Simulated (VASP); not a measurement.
Write the native input for VASP 6.6.1 that does the following.

* Task: RPA correlation energy
* Functional: PBE
* Potentials or basis: VASP PAW PBE potentials, release 64 (Y_sv_GW, B_GW)
* Cutoff: 400 eV
* k mesh: 5 × 5 × 4
* Occupations: gaussian, width 0.05 eV
* Spin: no spin polarisation
* Cutoff of the response function: 250
* Frequency points: 12
* Further INCAR settings: ALGO = ACFDT; EDIFF = 1e-08; NBANDS = 709

YB2:

```
CELL_PARAMETERS angstrom
3.34768 0.00000 0.00000
-1.67384 2.89918 0.00000
0.00000 0.00000 3.89712
ATOMIC_POSITIONS crystal
Y 0.00000 0.00000 0.00000
B 0.66667 0.33333 0.50000
B 0.33333 0.66667 0.50000
```

The cell isn't the ideal one: volume scaled by 1.04.

These files were run (other wordings do the same):

POSCAR

```
YB2
1.0
    3.3476813021      0.0000000000      0.0000000000
   -1.6738406511      2.8991770514      0.0000000000
    0.0000000000      0.0000000000      3.8971176468
Y B
1 2
Direct
    0.0000000000      0.0000000000      0.0000000000
    0.6666666667      0.3333333333      0.5000000000
    0.3333333333      0.6666666667      0.5000000000
```

INCAR.step1

```
ALGO = Normal
EDIFF = 1E-8
ENCUT = 400
GGA = PE
ISMEAR = 0
LASPH = T
LCHARG = F
LREAL = F
LWAVE = T
NELM = 100
PREC = Accurate
SIGMA = 0.05
```

INCAR.step2

```
AEXX = 1.0
AGGAC = 0.0
ALDAC = 0.0
ALGO = EIGENVAL
EDIFF = 1E-8
ENCUT = 400
GGA = PE
ISMEAR = 0
ISTART = 1
LASPH = T
LCHARG = F
LHFCALC = T
LREAL = F
LWAVE = F
NELM = 1
PREC = Accurate
PRECFOCK = Fast
SIGMA = 0.05
```

INCAR.step3

```
ALGO = Exact
EDIFF = 1E-8
ENCUT = 400
GGA = PE
ISMEAR = 0
ISTART = 1
LASPH = T
LCHARG = F
LOPTICS = T
LREAL = F
LWAVE = T
NBANDS = 709
NELM = 1
PREC = Accurate
SIGMA = 0.05
```

INCAR.step4

```
ALGO = ACFDT
EDIFF = 1E-8
ENCUT = 400
ENCUTGW = 250
GGA = PE
ISMEAR = 0
ISTART = 1
LASPH = T
LCHARG = F
LREAL = F
LWAVE = F
NBANDS = 709
NELM = 100
NOMEGA = 12
PREC = Accurate
PRECFOCK = Fast
SIGMA = 0.05
```

KPOINTS

```
k-points
0
Gamma
  5 5 4
```

Potentials or basis: VASP PAW PBE potentials, release 64 (Y_sv_GW, B_GW).

Run with:

```console
$ cat potpaw_PBE.64/Y_sv_GW/POTCAR potpaw_PBE.64/B_GW/POTCAR > POTCAR
$ cp INCAR.step1 INCAR
$ mpirun -np 1 vasp_std > vasp.out
$ cp INCAR.step2 INCAR
$ mpirun -np 1 vasp_std > vasp.out
$ cp INCAR.step3 INCAR
$ mpirun -np 1 vasp_std > vasp.out
$ cp INCAR.step4 INCAR
$ mpirun -np 1 vasp_std > vasp.out
```

It gave:

The band gap on the k mesh, mean-field level is none (metal or under the smearing width) and the RPA correlation energy is -9.283 eV/atom. The RPA total energy per cell is -61.932 eV and the RPA correlation energy per cell is -27.850 eV.

Caveat: the k mesh is coarse (spacing up to 0.43 Å⁻¹), so the values aren't converged; the ground state has no gap, which makes the many-body step unreliable.

It took 44 min on 1 thread of Intel(R) Xeon(R) 6975P-C (Granite Rapids), with other jobs on the host, peak memory 1.1 GiB.
